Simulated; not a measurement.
Debugging a charge-density difference against the sublattices of LaN, space group P4/nmm (the Python package of the program (0.2.0)).

Script `drho_lan.py`:
```python
"""Density difference of LaN against its sublattices."""

from dataclasses import dataclass

import dft
import numpy as np


@dataclass(frozen=True)
class Options:
    smearing: str = "Fermi-Dirac"
    sigma: float = 0.1
    cutoff_ev: int = 460
    kmesh: tuple[int, ...] = (4, 4, 6)


settings = Options()

vectors0 = np.array([
    [4.458485, 0.0, 0.0],
    [0.0, 4.458485, 0.0],
    [0.0, 0.0, 3.756109],
])
sites = [
    ("La", [0.5, 0.0, 0.26149]),
    ("La", [0.0, 0.5, 0.73851]),
    ("N", [0.5, 0.5, 0.0]),
    ("N", [0.0, 0.0, 0.0]),
]


def on_lattice(cell):
    crystal = dft.Crystal(lattice=dft.Lattice.of(cell))
    for symbol, position in sites:
        crystal = crystal.atom(symbol, position)
    return crystal


def main() -> None:
    # one cutoff and one grid for all runs, so that the fields can be subtracted
    def solve(crystal):
        return (
            crystal.calculation()
            .occupations(settings.smearing, width=settings.sigma)
            .functional(dft.Functional.LDA)
            .basis(settings.cutoff_ev, grid_basis="typed")
            .kpoints(*settings.kmesh)
            .density()
            .run(threads=1)
        )


    whole = solve(on_lattice(vectors0))
    difference = whole.density().channels[0].density_e_per_ang3.copy()
    binding = whole.report["energy_ev"]
    for element in ["La", "N"]:
        part = dft.Crystal(lattice=dft.Lattice.of(vectors0))
        for symbol, position in sites:
            if symbol == element:
                part = part.atom(symbol, position)
        alone = solve(part)
        difference -= alone.density().channels[0].density_e_per_ang3
        binding -= alone.report["free_energy_ev"]
        print(f"{element} sublattice: {alone.report['n_electrons']:g} electrons, {alone.report['n_iterations']} iterations")

    voxel = abs(np.linalg.det(vectors0)) / difference.size
    print(f"energy of the crystal less its unpolarised sublattices: {binding / len(sites):.4f} eV/atom")
    print(f"net charge of the difference {difference.sum() * voxel:.5f} e, charge rearranged {0.5 * np.abs(difference).sum() * voxel:.3f} e")
    print(f"extremes {difference.min():.4f} and {difference.max():.4f} e/A^3")
    for (symbol, position) in sites:
        index = tuple(int(round(p * n)) % n for p, n in zip(position, difference.shape))
        print(f"  change of the pseudo-density at the grid point nearest {symbol}: {difference[index]:+.4f} e/A^3")


if __name__ == "__main__":
    main()
```

```console
$ python drho_lan.py
Traceback (most recent call last):
  File "drho_lan.py", line 76, in <module>
    main()
    ~~~~^^
  File "drho_lan.py", line 55, in main
    binding = whole.report["energy_ev"]
              ~~~~~~~~~~~~^^^^^^^^^^^^^
KeyError: 'energy_ev'
```

Find the fault and give the corrected script.

The fault: the report has no such key (the free energy stands under free_energy_ev). The correction:

Script `drho_lan.py`:
```python
"""Density difference of LaN against its sublattices."""

from dataclasses import dataclass

import dft
import numpy as np


@dataclass(frozen=True)
class Options:
    smearing: str = "Fermi-Dirac"
    sigma: float = 0.1
    cutoff_ev: int = 460
    kmesh: tuple[int, ...] = (4, 4, 6)


settings = Options()

vectors0 = np.array([
    [4.458485, 0.0, 0.0],
    [0.0, 4.458485, 0.0],
    [0.0, 0.0, 3.756109],
])
sites = [
    ("La", [0.5, 0.0, 0.26149]),
    ("La", [0.0, 0.5, 0.73851]),
    ("N", [0.5, 0.5, 0.0]),
    ("N", [0.0, 0.0, 0.0]),
]


def on_lattice(cell):
    crystal = dft.Crystal(lattice=dft.Lattice.of(cell))
    for symbol, position in sites:
        crystal = crystal.atom(symbol, position)
    return crystal


def main() -> None:
    # one cutoff and one grid for all runs, so that the fields can be subtracted
    def solve(crystal):
        return (
            crystal.calculation()
            .occupations(settings.smearing, width=settings.sigma)
            .functional(dft.Functional.LDA)
            .basis(settings.cutoff_ev, grid_basis="typed")
            .kpoints(*settings.kmesh)
            .density()
            .run(threads=1)
        )


    whole = solve(on_lattice(vectors0))
    difference = whole.density().channels[0].density_e_per_ang3.copy()
    binding = whole.report["free_energy_ev"]
    for element in ["La", "N"]:
        part = dft.Crystal(lattice=dft.Lattice.of(vectors0))
        for symbol, position in sites:
            if symbol == element:
                part = part.atom(symbol, position)
        alone = solve(part)
        difference -= alone.density().channels[0].density_e_per_ang3
        binding -= alone.report["free_energy_ev"]
        print(f"{element} sublattice: {alone.report['n_electrons']:g} electrons, {alone.report['n_iterations']} iterations")

    voxel = abs(np.linalg.det(vectors0)) / difference.size
    print(f"energy of the crystal less its unpolarised sublattices: {binding / len(sites):.4f} eV/atom")
    print(f"net charge of the difference {difference.sum() * voxel:.5f} e, charge rearranged {0.5 * np.abs(difference).sum() * voxel:.3f} e")
    print(f"extremes {difference.min():.4f} and {difference.max():.4f} e/A^3")
    for (symbol, position) in sites:
        index = tuple(int(round(p * n)) % n for p, n in zip(position, difference.shape))
        print(f"  change of the pseudo-density at the grid point nearest {symbol}: {difference[index]:+.4f} e/A^3")


if __name__ == "__main__":
    main()
```

The mended script runs so:

```console
$ python drho_lan.py
La sublattice: 22 electrons, 6 iterations
N sublattice: 10 electrons, 7 iterations
energy of the crystal less its unpolarised sublattices: -5.2361 eV/atom
net charge of the difference -0.00000 e, charge rearranged 1.372 e
extremes -0.0947 and 0.1928 e/A^3
  change of the pseudo-density at the grid point nearest La: +0.0640 e/A^3
  change of the pseudo-density at the grid point nearest La: +0.0640 e/A^3
  change of the pseudo-density at the grid point nearest N: -0.0811 e/A^3
  change of the pseudo-density at the grid point nearest N: -0.0811 e/A^3
```

Densities and potentials on the grid are those of the valence electrons, and inside the cores they hang on the potentials used. This cell is a computed structure, which may not be the phase found in nature. Charge moved counts every rearrangement, bonding and polarisation too, and is no transfer between atoms; the bare sublattices are artificial references. Values near the nuclei depend on the potentials. Run time: 5 s on 1 thread of Arm Neoverse V2 (shared host), peak memory 0.4 GiB.
